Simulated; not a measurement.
Calculated with an electronic-structure code: BaAg$_{2}$SnSe$_{4}$, relaxation

The input file (plane waves):

```yaml
crystal:
  lattice:
    - [-3.530932, 3.721487, 4.137384]
    - [3.530932, -3.721487, 4.137384]
    - [3.530932, 3.721487, -4.137384]
  atoms:
    - { symbol: Ba, position: [0.0, 0.0, 0.0] }
    - { symbol: Sn, position: [0.5, 0.5, 0.0] }
    - { symbol: Ag, position: [0.69269, 0.19269, 0.5] }
    - { symbol: Ag, position: [0.30731, 0.80731, 0.5] }
    - { symbol: Se, position: [0.52386, 0.53313, 0.40103] }
    - { symbol: Se, position: [0.1321, 0.12283, 0.59897] }
    - { symbol: Se, position: [0.47614, 0.87717, 0.00927] }
    - { symbol: Se, position: [0.8679, 0.46687, 0.99073] }
  symmetry: { tolerance: 0.0003 }
kpoints:
  mp_grid: { grid: [5, 5, 5], shift: [0, 0, 0] }
magnetization:
  spin_polarized: false
scf:
  occupations: { method: fermi_dirac }
  lower_state_search: "off"
hamiltonian:
  pseudopotentials: { kind: paw }
  xc: r2scan
basis:
  ecutwfc: 500
  fft_grid_basis: typed
relax:
  max_steps: 40
  cell: { p_target: 0.0 }
  f_tol: 0.03
output:
  forces: true
  stress: true
  eigenvalues: true
  bader: true
  populations: true
  elf: true
  write_potential: true
  volumetric_format: npy
  dos:
    e_range: [-12, 8]
    de: 0.05
    projected: { site_lists: { Ag: [Ag], Ba: [Ba], Se: [Se], Sn: [Sn] } }
checkpoint:
  read: saved_state
```

Run with:

```bash
dft run input.yaml --threads 2 --pin off --max-ram 3584MiB --backend cpu --events-out ev --progress --plain --runs-dir out
```

Origin of the cell: a database entry, scaled a little.

The smearing width isn't typed, so it takes its default of 0.1 eV.

The saved state is a converged single point of the same cell.

Steps («new basis» is an SCF on plane waves selected anew at the same cell):

```json
{"step": "1", "ΔF (meV/atom)": "0.0", "max force component (eV/Å)": "0.266", "P (GPa)": "2.64", "volume (Å³)": "217.47", "SCF iterations": "6", "step was": "accepted"}
{"step": "2", "ΔF (meV/atom)": "-9.3", "max force component (eV/Å)": "0.132", "P (GPa)": "-1.01", "volume (Å³)": "232.27", "SCF iterations": "7", "step was": "accepted"}
{"step": "3", "ΔF (meV/atom)": "-11.9", "max force component (eV/Å)": "0.054", "P (GPa)": "-0.16", "volume (Å³)": "228.69", "SCF iterations": "6", "step was": "accepted"}
{"step": "4", "ΔF (meV/atom)": "-12.1", "max force component (eV/Å)": "0.018", "P (GPa)": "0.04", "volume (Å³)": "228.37", "SCF iterations": "6", "step was": "accepted"}
{"step": "5", "ΔF (meV/atom)": "-12.2", "max force component (eV/Å)": "0.004", "P (GPa)": "0.02", "volume (Å³)": "228.60", "SCF iterations": "6", "step was": "accepted"}
{"step": "6", "ΔF (meV/atom)": "-12.2", "max force component (eV/Å)": "0.002", "P (GPa)": "0.01", "volume (Å³)": "228.87", "SCF iterations": "6", "step was": "accepted"}
{"step": "7", "ΔF (meV/atom)": "-12.3", "max force component (eV/Å)": "0.002", "P (GPa)": "0.01", "volume (Å³)": "228.87", "SCF iterations": "6", "step was": "new basis"}
```

Before:

Space group I222 (No. 23); the run's cell has a = 6.591 Å, b = 6.591 Å, c = 6.591 Å, α = 115.21°, β = 111.24°, γ = 102.23°. Shortest distances: Se–Sn 2.50 Å, Ag–Se 2.55 Å, Ag–Ag 3.19 Å, Ba–Se 3.39 Å.

After:

Space group I222 (No. 23); the run's cell has a = 6.707 Å, b = 6.707 Å, c = 6.707 Å, α = 115.60°, β = 111.28°, γ = 101.83°. Shortest distances: Se–Sn 2.54 Å, Ag–Se 2.57 Å, Ag–Ag 3.00 Å, Ba–Se 3.46 Å.

```xyz
8
Lattice="-3.5740 3.7856 4.2290 3.5740 -3.7856 4.2290 3.5740 3.7856 -4.2290" Properties=species:S:1:pos:R:3 pbc="T T T"
Ba    0.0000    0.0000    0.0000
Sn    0.0000    0.0000    4.2290
Ag    0.0000    3.7856    1.5002
Ag    3.5740    0.0000    2.7288
Se    1.4681    1.4707    2.7647
Se    2.1059    2.3149   -1.4643
Se    1.4681   -1.4707    5.6934
Se    2.1059    5.2563    1.4643
```

```
Free energy lowered by                                                                 : 12.3 meV/atom
Volume change                                                                          : 5.24 %
Final pressure                                                                         : 0.01 GPa
Relaxation steps listed                                                                : 7
Formation energy (elements under the same functional, gases as molecules, uncorrected) : -0.876 eV/atom
Gap on the mesh                                                                        : 0.64 eV
```

Caveats: the relaxation held the start's symmetry, so the end may be a saddle point.

It ran for 8.4 min on 2 threads of Arm Neoverse V1, on a shared host, peak memory 1.2 GiB, from a saved density.
